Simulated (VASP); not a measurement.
# SnTe3 (Fm-3m) in VASP: settings compared

The runs below take SnTe3 through single point, with PBE, PBEsol.

All numbers are computed with VASP 6.6.1; they aren't measurements. Logs are shortened: lines on timing, memory, paths and dates and some standing lists are left out, and cuts for length are marked.

### 1 The crystal as given

The structure is cubic, space group Fm-3m (No. 225). The conventional cell has a = 7.722 Å, b = 7.722 Å, c = 7.722 Å, α = 90.00°, β = 90.00°, γ = 90.00°. Te (site symmetry m-3m) has 8 Te at 3.34 Å as nearest neighbours. Te (site symmetry -43m) is surrounded by 4 Te at 3.34 Å and 4 Sn at 3.34 Å. Around Sn (site symmetry m-3m) lie 8 Te at 3.34 Å.

The cell comes from a database or a generator and needn't be the stable form of this composition.

### 2 Single point, PBE

The input, INCAR:

```
ALGO = Fast
EDIFF = 1E-7
ENCUT = 500
GGA = PE
ISIF = 2
ISMEAR = 0
LASPH = T
LCHARG = T
LELF = T
LREAL = F
LVHAR = T
LWAVE = F
NELM = 80
PREC = Accurate
SIGMA = 0.02
```

The input, KPOINTS:

```
k-points
0
Gamma
  6 6 6
```

The input, POSCAR:

```
SnTe3
5.4606
    0.000000000000      0.707105263158      0.707105263158
    0.707105263158      0.000000000000      0.707105263158
    0.707105263158      0.707105263158      0.000000000000
Te Sn
3 1
Direct
    0.5000000000      0.5000000000      0.5000000000
    0.7500000000      0.7500000000      0.7500000000
    0.2500000000      0.2500000000      0.2500000000
    0.0000000000      0.0000000000      0.0000000000
```

Potentials or basis: VASP PAW PBE potentials, release 64 (Te, Sn).

Launch:

```bash
$ cat potpaw_PBE.64/Te/POTCAR potpaw_PBE.64/Sn/POTCAR > POTCAR
$ mpirun -np 1 vasp_std > vasp.out
```

OUTCAR:

```text
EDIFF = 1E-7
   ENCUT = 500
   GGA = PE
   ISIF = 2
   ISMEAR = 0
   LASPH = T
   LREAL = F
   NELM = 80
   PREC = Accurate

 ion  position               nearest neighbor table
   1  0.500  0.500  0.500-   3 3.34   3 3.34   3 3.34   2 3.34   2 3.34   2 3.34   3 3.34   2 3.34

   2  0.750  0.750  0.750-   1 3.34   1 3.34   1 3.34   4 3.34   4 3.34   4 3.34   4 3.34   1 3.34

   3  0.250  0.250  0.250-   4 3.34   4 3.34   4 3.34   1 3.34   1 3.34   1 3.34   4 3.34   1 3.34

   4  0.000  0.000  0.000-   2 3.34   2 3.34   2 3.34   3 3.34   3 3.34   3 3.34   3 3.34   2 3.34

  LATTYP: Found a face centered cubic cell.
 ALAT       =     7.7224380000

  Lattice vectors:

 A1 = (   0.0000000000,   3.8612190000,   3.8612190000)
 A2 = (   3.8612190000,   0.0000000000,   3.8612190000)
 A3 = (   3.8612190000,   3.8612190000,   0.0000000000)

Analysis of symmetry for initial positions (statically):
=====================================================================
 Subroutine PRICEL returns:
 Original cell was already a primitive cell.

 Routine SETGRP: Setting up the symmetry group for a
 face centered cubic supercell.

 Subroutine GETGRP returns: Found 48 space group operations
 (whereof 48 operations were pure point group operations)
 out of a pool of 48 trial point group operations.

The static configuration has the point symmetry O_h .

Analysis of symmetry for dynamics (positions and initial velocities):
=====================================================================
 Subroutine PRICEL returns:
 Original cell was already a primitive cell.

 Routine SETGRP: Setting up the symmetry group for a
 face centered cubic supercell.

 Subroutine GETGRP returns: Found 48 space group operations
 (whereof 48 operations were pure point group operations)
 out of a pool of 48 trial point group operations.

The dynamic configuration has the point symmetry O_h .

 Subroutine INISYM returns: Found 48 space group operations
 (whereof 48 operations are pure point group operations),
 and found     1 'primitive' translations

----------------------------------------------------------------------------------------

                                     Primitive cell

  volume of cell :     115.1339

  direct lattice vectors                    reciprocal lattice vectors
[... 92 lines left out ...]
   PSTRESS=    0.0 pullay stress
   NELECT =      22.0000    total number of electrons
   NUPDOWN=      -1.0000    fix difference up-down
   EMIN   =  10.00;   EMAX   =-10.00  energy-range for DOS
   EFERMI =   0.00;   METHOD = LEGACY
   ISMEAR =     0;   SIGMA  =   0.02  broadening in eV -4-tet -1-fermi 0-gaus
   EFERMI_NEDOS =   21; number of points for ismear=-14 and -15
   IALGO  =     68    algorithm
   IMIX   =      4    mixing-type and parameters
     AMIX     =   0.40;   BMIX     =  1.00
     AMIX_MAG =   1.60;   BMIX_MAG =  1.00
  volume/ion in A,a.u.               =      28.78       194.24
  Fermi-wavevector in a.u.,A,eV,Ry     =   0.942934  1.781887 12.097273  0.889125
  Thomas-Fermi vector in A             =   2.070592
   LORBIT       =      0    0 simple, 1 ext, 2 COOP (PROOUT), +10 PAW based schemes
   GGA     = PE    functional components
   LHFCALC =     F    Hartree Fock is set to
   AEXX    =    0.0000 exact exchange contribution
   IVDW    =     0    specifies the selected vdW correction
   LEPSILON=     F    determine dielectric tensor
   LRPA    =     F    only Hartree local field effects (RPA)
 non-spin polarized calculation
 RMM-DIIS sequential band-by-band and
 Gauss-broadening in eV      SIGMA  =   0.02
  energy-cutoff  :      500.00
  volume of cell :      115.13
 maximum number of plane-waves:      2954
   NGX = 19   NGY = 19   NGZ = 19

 number of electron      21.9999998 magnetization

 Free energy of the ion-electron system (eV)
  ---------------------------------------------------
  ext. energy  EPLUGINS =         0.00000000
  ---------------------------------------------------
  free energy    TOTEN  =       -12.61001643 eV

  energy without entropy =      -12.60961734  energy(sigma->0) =      -12.60981688

 E-fermi :   7.0757     XC(G=0):  -9.9943

 val. band max:        7.0712522711   @ k =   0.3333   0.0000   0.0000
 cond. band min:       7.1183644880   @ k =   0.5000   0.5000   0.0000
 fundamental gap:      0.0471122169
 Fermi energy:         7.0757403840

 k-point     1 :       0.0000    0.0000    0.0000
  band No.  band energies     occupation
      1      -6.3877      2.00000
      2      -3.0926      2.00000
      3      -2.4515      2.00000
      4       1.7708      2.00000
      5       3.7743      2.00000
      6       3.7743      2.00000
      7       3.7743      2.00000
      8       3.7794      2.00000
      9       3.7794      2.00000
     10       3.7794      2.00000
     11       5.2435      2.00000
     12       5.2435      2.00000
     13       5.2435      2.00000
     14      10.1639      0.00000
[... 257 lines left out ...]
      2      -4.3575      2.00000
      3      -3.9404      2.00000
      4      -0.7299      2.00000
      5       2.2052      2.00000
      6       2.5020      2.00000
      7       3.9529      2.00000
      8       4.4914      2.00000
      9       6.6278      2.00000
     10       6.9444      2.00000
     11       7.2303      0.00000
     12       7.3243      0.00000
     13       8.1828      0.00000
     14       9.2881      0.00000
     15       9.8339      0.00000

------------------------ aborting loop because EDIFF is reached ----------------------------------------

  FORCE on cell =-STRESS in cart. coord.  units (eV):
  Direction    XX          YY          ZZ          XY          YZ          ZX
  --------------------------------------------------------------------------------------
  -------------------------------------------------------------------------------------
  Total        0.1000402      0.1000402      0.1000402      0.0000000      0.0000000      0.0000000
  in kB        1.3921360      1.3921360      1.3921360      0.0000000      0.0000000      0.0000000
  external PRESSURE =       1.3921360 kB  Pullay stress =       0.0000000 kB

 VOLUME and BASIS-vectors are now :
 -----------------------------------------------------------------------------
  energy-cutoff  :      500.00
  volume of cell :      115.13
      direct lattice vectors                 reciprocal lattice vectors
     0.000000000  3.861219000  3.861219000    -0.129492785  0.129492785  0.129492785
     3.861219000  0.000000000  3.861219000     0.129492785 -0.129492785  0.129492785
     3.861219000  3.861219000  0.000000000     0.129492785  0.129492785 -0.129492785

 POSITION                                       TOTAL-FORCE (eV/Angst)
 -----------------------------------------------------------------------------------
      3.86122      3.86122      3.86122        -0.000000      0.000000      0.000000
      5.79183      5.79183      5.79183         0.000000     -0.000000     -0.000000
      1.93061      1.93061      1.93061        -0.000000     -0.000000     -0.000000
      0.00000      0.00000      0.00000        -0.000000      0.000000      0.000000
 -----------------------------------------------------------------------------------
    total drift:                               -0.000000      0.000000      0.000000

  FREE ENERGIE OF THE ION-ELECTRON SYSTEM (eV)
  ---------------------------------------------------
  free  energy   TOTEN  =       -12.6100164331 eV

  energy  without entropy=      -12.6096173359  energy(sigma->0) =      -12.60981688
```

Run time: 25 s. Hardware: 1 thread of Intel Xeon Platinum 8488C (Sapphire Rapids), shared host; peak memory 0.24 GiB.

Results:

| Quantity | Value |
| --- | --- |
| Free energy | -12.6100 eV |
| Pressure | 0.1 GPa |
| Band gap on the k mesh | none (metal or under the smearing width) |

The run has no spin-orbit coupling, so splittings on Te are missing.

### 3 Single point, PBE

The input, run.py:

```python
from ase.calculators.vasp import Vasp
from ase.dft.bandgap import bandgap
from ase.io import read

atoms = read('SnTe3.cif', primitive_cell=True, subtrans_included=False)
calc = Vasp(
    directory='calc',
    xc='pbe',
    pp='PBE',
    setups='minimal',
    prec='Accurate',
    encut=500,
    ediff=1e-07,
    ismear=0,
    sigma=0.02,
    lreal=False,
    lasph=True,
    nelm=60,
    algo='Normal',
    isif=2,
    lwave=False,
    lcharg=False,
    kpts=[6, 6, 6],
    gamma=True,
)
atoms.calc = calc

print('energy (eV):', atoms.get_potential_energy())
print('free energy (eV):', atoms.get_potential_energy(force_consistent=True))
print('forces (eV/A):')
print(atoms.get_forces())
print('stress (eV/A^3, Voigt):', atoms.get_stress())
print('Fermi level (eV):', calc.get_fermi_level())
gap, top, bottom = bandgap(calc)
print('band gap (eV):', gap, 'from (spin, k, band)', top, 'to', bottom)
```

The input, SnTe3.cif:

```cif
data_SnTe3
_cell_length_a 7.72243800
_cell_length_b 7.72243800
_cell_length_c 7.72243800
_cell_angle_alpha 90.00000000
_cell_angle_beta 90.00000000
_cell_angle_gamma 90.00000000
_space_group_name_H-M_alt 'Fm-3m'
_space_group_name_Hall '-F 4 2 3'
_space_group_IT_number 225
loop_
_space_group_symop_operation_xyz
'x,y,z'
'-x,-y,-z'
'-y,x,z'
'y,-x,-z'
'-x,-y,z'
'x,y,-z'
'y,-x,z'
'-y,x,-z'
'x,-y,-z'
'-x,y,z'
'-y,-x,-z'
'y,x,z'
'-x,y,-z'
'x,-y,z'
'y,x,-z'
'-y,-x,z'
'z,x,y'
'-z,-x,-y'
'z,-y,x'
'-z,y,-x'
'z,-x,-y'
'-z,x,y'
'z,y,-x'
'-z,-y,x'
'-z,x,-y'
'z,-x,y'
'-z,-y,-x'
'z,y,x'
'-z,-x,y'
'z,x,-y'
'-z,y,x'
'z,-y,-x'
'y,z,x'
'-y,-z,-x'
'x,z,-y'
'-x,-z,y'
'-y,z,-x'
'y,-z,x'
'-x,z,y'
'x,-z,-y'
'-y,-z,x'
'y,z,-x'
'-x,-z,-y'
'x,z,y'
'y,-z,-x'
'-y,z,x'
'x,-z,y'
'-x,z,-y'
'x,y+1/2,z+1/2'
'-x,-y+1/2,-z+1/2'
'-y,x+1/2,z+1/2'
[... 65 lines left out ...]
'z+1/2,-x,-y+1/2'
'-z+1/2,x,y+1/2'
'z+1/2,y,-x+1/2'
'-z+1/2,-y,x+1/2'
'-z+1/2,x,-y+1/2'
'z+1/2,-x,y+1/2'
'-z+1/2,-y,-x+1/2'
'z+1/2,y,x+1/2'
'-z+1/2,-x,y+1/2'
'z+1/2,x,-y+1/2'
'-z+1/2,y,x+1/2'
'z+1/2,-y,-x+1/2'
'y+1/2,z,x+1/2'
'-y+1/2,-z,-x+1/2'
'x+1/2,z,-y+1/2'
'-x+1/2,-z,y+1/2'
'-y+1/2,z,-x+1/2'
'y+1/2,-z,x+1/2'
'-x+1/2,z,y+1/2'
'x+1/2,-z,-y+1/2'
'-y+1/2,-z,x+1/2'
'y+1/2,z,-x+1/2'
'-x+1/2,-z,-y+1/2'
'x+1/2,z,y+1/2'
'y+1/2,-z,-x+1/2'
'-y+1/2,z,x+1/2'
'x+1/2,-z,y+1/2'
'-x+1/2,z,-y+1/2'
'x+1/2,y+1/2,z'
'-x+1/2,-y+1/2,-z'
'-y+1/2,x+1/2,z'
'y+1/2,-x+1/2,-z'
'-x+1/2,-y+1/2,z'
'x+1/2,y+1/2,-z'
'y+1/2,-x+1/2,z'
'-y+1/2,x+1/2,-z'
'x+1/2,-y+1/2,-z'
'-x+1/2,y+1/2,z'
'-y+1/2,-x+1/2,-z'
'y+1/2,x+1/2,z'
'-x+1/2,y+1/2,-z'
'x+1/2,-y+1/2,z'
'y+1/2,x+1/2,-z'
'-y+1/2,-x+1/2,z'
'z+1/2,x+1/2,y'
'-z+1/2,-x+1/2,-y'
'z+1/2,-y+1/2,x'
'-z+1/2,y+1/2,-x'
'z+1/2,-x+1/2,-y'
'-z+1/2,x+1/2,y'
'z+1/2,y+1/2,-x'
'-z+1/2,-y+1/2,x'
'-z+1/2,x+1/2,-y'
'z+1/2,-x+1/2,y'
'-z+1/2,-y+1/2,-x'
'z+1/2,y+1/2,x'
'-z+1/2,-x+1/2,y'
'z+1/2,x+1/2,-y'
'-z+1/2,y+1/2,x'
'z+1/2,-y+1/2,-x'
'y+1/2,z+1/2,x'
'-y+1/2,-z+1/2,-x'
'x+1/2,z+1/2,-y'
'-x+1/2,-z+1/2,y'
'-y+1/2,z+1/2,-x'
'y+1/2,-z+1/2,x'
'-x+1/2,z+1/2,y'
'x+1/2,-z+1/2,-y'
'-y+1/2,-z+1/2,x'
'y+1/2,z+1/2,-x'
'-x+1/2,-z+1/2,-y'
'x+1/2,z+1/2,y'
'y+1/2,-z+1/2,-x'
'-y+1/2,z+1/2,x'
'x+1/2,-z+1/2,y'
'-x+1/2,z+1/2,-y'
loop_
_atom_site_label
_atom_site_type_symbol
_atom_site_symmetry_multiplicity
_atom_site_Wyckoff_symbol
_atom_site_fract_x
_atom_site_fract_y
_atom_site_fract_z
_atom_site_occupancy
Te1 Te 4 b 0.5000000000 0.0000000000 0.0000000000 1
Te2 Te 8 c 0.2500000000 0.2500000000 0.7500000000 1
Sn1 Sn 4 a 0.0000000000 0.0000000000 0.0000000000 1
```

Potentials or basis: VASP PAW PBE potentials, release 64 (Te, Sn).

Launch:

```bash
$ python run.py
```

Wall time 23 s (1 thread of Intel Xeon Platinum 8488C (Sapphire Rapids), shared host); peak memory 0.24 GiB.

Results (log left out):

* Free energy: -12.6100 eV
* Pressure: 0.1 GPa
* Band gap on the k mesh: none (metal or under the smearing width)

Levels at points of the mesh, in eV from the Fermi level:
```csv
k point,band 7,band 8,band 9,band 10,band 11,band 12,band 13,band 14,band 15
"(0.00, 0.00, 0.00)",-3.30,-3.30,-3.30,-3.30,-1.83,-1.83,-1.83,3.09,3.09
"(0.50, 0.00, 0.00)",-3.42,-3.42,-2.02,-1.93,0.39,0.39,1.27,1.81,1.81
"(0.50, 0.50, 0.00)",-1.55,-0.94,-0.58,-0.58,0.04,0.17,0.17,2.11,3.29
```

Spin-orbit coupling is left out, which matters for the levels of Te.

### 4 Single point, PBEsol, spin-orbit coupling, no magnetisation (cell strained at random at fixed volume)

run.py: that of step 3 with these lines changed.

```diff
@@ -4,21 +4,26 @@
 
-atoms = read('SnTe3.cif', primitive_cell=True, subtrans_included=False)
+atoms = read('SnTe3.xyz')
 calc = Vasp(
     directory='calc',
-    xc='pbe',
+    xc='pbesol',
     pp='PBE',
-    setups='minimal',
+    setups='recommended',
     prec='Accurate',
-    encut=500,
-    ediff=1e-07,
+    encut=520,
+    ediff=1e-06,
     ismear=0,
-    sigma=0.02,
+    sigma=0.1,
     lreal=False,
     lasph=True,
-    nelm=60,
-    algo='Normal',
+    nelm=80,
+    algo='Fast',
     isif=2,
     lwave=False,
-    lcharg=False,
-    kpts=[6, 6, 6],
+    lcharg=True,
+    lnoncollinear=True,
+    lorbit=11,
+    lsorbit=True,
+    gga_compat=False,
+    lvhar=True,
+    kpts=[5, 5, 5],
     gamma=True,
```

The input, SnTe3.xyz:

```xyz
4
Lattice="0.1219120000 3.9010800000 3.8235910000 3.9466200000 0.0984390000 3.8470640000 3.9807220000 3.9586550000 0.0643370000" Properties=species:S:1:pos:R:3 pbc="T T T"
Te     4.0246270000      3.9790870000      3.8674960000
Te     6.0369405000      5.9686305000      5.8012440000
Te     2.0123135000      1.9895435000      1.9337480000
Sn     0.0000000000      0.0000000000      0.0000000000
```

Potentials or basis: VASP PAW PBE potentials, release 64 (Te, Sn_d).

Launch:

```bash
$ python run.py
```

Run time: 13 min. Hardware: 1 thread of Intel Xeon Platinum 8488C (Sapphire Rapids), shared host; peak memory 0.82 GiB.

Results (log left out):

```yaml
Free_energy: -14.7678 eV
Pressure: -2.4 GPa
Largest_force: 0.203 eV/Å
Valence_electrons_inside_the_program's_atomic_spheres: Te 3.22, 3.28; Sn 12.03
```

Forces on the atoms (eV/Å):
```
Te   0.000  0.000  0.000
Te   0.052  0.094  0.172
Te  -0.052 -0.094 -0.172
Sn   0.000  0.000  0.000
```

Stress tensor (GPa, compression positive):
```
-2.66  0.65  0.56
 0.65 -2.59  0.37
 0.56  0.37 -2.03
```

Caveat: the PAW data sets were made with another functional, which shifts forces and pressure a little.

### 5 For comparison

An earlier run on the cell as given: functional PBEsol; potentials or basis VASP PAW PBE potentials, release 64 (Te, Sn_d); cutoff 520 eV; k mesh 6 × 6 × 6; occupations fermi-dirac, width 0.05 eV; no spin polarisation.

- Pressure: -2.8 GPa
- Band gap on the k mesh: none (metal or under the smearing width)

### 6 The runs side by side

```csv
level,potentials or basis,spin,cell,k mesh,cutoff (eV),smearing,ladder,gap on the mesh (eV),pressure (GPa)
PBE,"VASP PAW PBE potentials, release 64 (Te, Sn)",off,as given,6 × 6 × 6,500,gaussian 0.02 eV,-,none,0.1
PBEsol,"VASP PAW PBE potentials, release 64 (Te, Sn_d)","SOC, no magnetisation",cell strained at random at fixed volume,5 × 5 × 5,520,gaussian 0.1 eV,-,-,-2.4
PBEsol,"VASP PAW PBE potentials, release 64 (Te, Sn_d)",off,as given,6 × 6 × 6,520,fermi-dirac 0.05 eV,free,none,-2.8
```

Alike in all rows: task single point.

Caveats: the PAW data sets were made with another functional, which shifts forces and pressure a little (some runs).

Total energies depend on the potentials used, so only differences within one code and one set of settings carry meaning.
